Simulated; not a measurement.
Wanted: the native input for a run.

```yaml
Task: single point
Functional: PBE
Potentials_or_basis: built-in PAW
Cutoff: "420 eV (not typed: the program's choice for these potentials)"
k_mesh: 8 × 8 × 8
Occupations: gaussian, width 0.016 eV
Spin: no spin polarisation
```

The system is NbRu.

```
Ru Nb
1.0
     3.18400    0.00000    0.00000
     0.00000    3.18400    0.00000
     0.00000    0.00000    3.18400
Ru Nb
1 1
Direct
  0.50000 0.50000 0.50000
  0.00000 0.00000 0.00000
```

The input as run:

input.yaml

```yaml
crystal:
  lattice:
    - [3.184, 0.0, 0.0]
    - [0.0, 3.184, 0.0]
    - [0.0, 0.0, 3.184]
  atoms:
    - { symbol: Ru, position: [0.5, 0.5, 0.5] }
    - { symbol: Nb, position: [0.0, 0.0, 0.0] }
hamiltonian:
  xc: pbe
  pseudopotentials: { kind: paw }
kpoints:
  mp_grid: { grid: [8, 8, 8] }
scf:
  occupations: { method: gaussian, width: 0.016 }
output:
  forces: true
  stress: true
  eigenvalues: true
  write_density: true
  write_potential: true
  elf: true
  volumetric_format: npy
```

Potentials or basis: built-in PAW.

Launch:

```bash
$ dft run input.yaml --threads 2 --pin off --max-ram 5632MiB --backend cpu --events-out ev --progress --plain --runs-dir out
```

Results of the run:

```yaml
Pressure: -2.2 GPa
Band_gap_on_the_k_mesh: none (metal or under the smearing width)
```

Wall time 0.99 s on 2 threads of Arm Neoverse V2, on a shared host, peak memory 0.3 GiB.
